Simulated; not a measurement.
## BiSe (P6/mmm)

Computed with an electronic-structure code, DFT PBE, scalar-relativistic, plane waves, PAW.

Cutoff 420 eV; k points 12×12×8 on the computed 4-atom cell (Γ-centred); Gaussian smearing, width 0.10 eV; no spin polarisation.

The structure is relaxed at this level of theory with its symmetry kept, and needn't be the ground state of this composition.

```xyz
4
Lattice="5.3958 0.0000 0.0000 -2.6979 4.6729 0.0000 0.0000 0.0000 5.8609" Properties=species:S:1:pos:R:3 pbc="T T T"
Bi    0.0000    3.1152    2.9304
Bi    2.6979    1.5576    2.9304
Se    0.0000    3.1152    0.0000
Se    2.6979    1.5576    0.0000
```

Formation energy from the elements' standard states (uncorrected)?

+0.166 eV/atom.

Kohn–Sham band gap?

none (metal).

Density of states at the Fermi level?

2.0 states/eV per cell.

Orbital (Löwdin) character within 0.5 eV of the Fermi level?

Se 4p 65 %, Bi 6p 29 %.

Bader charge by site (e)?

Bi (2 in the cell) 0.38, Se (2 in the cell) -0.38.

Spin-orbit coupling is left out, which matters for the bands of heavy elements.

Another cell of BiSe relaxed alike, in Fm-3m, lies 0.32 eV/atom lower, so this cell isn't the stable form at this level.

The cell was found from a structure generator's guess, not taken from experiment. Löwdin shares on free-atom orbitals overweight diffuse shells.

Wall-clock times, where recorded: PBE cell relaxation (2 runs, 2 to 4 atoms), 13 to 62 s each; PBE single point (4 atoms), 50 s. They ran on one thread of Intel Xeon 6975P-C (Granite Rapids). Each time covers all that its run computed. The hosts were shared, and the program was a development build.
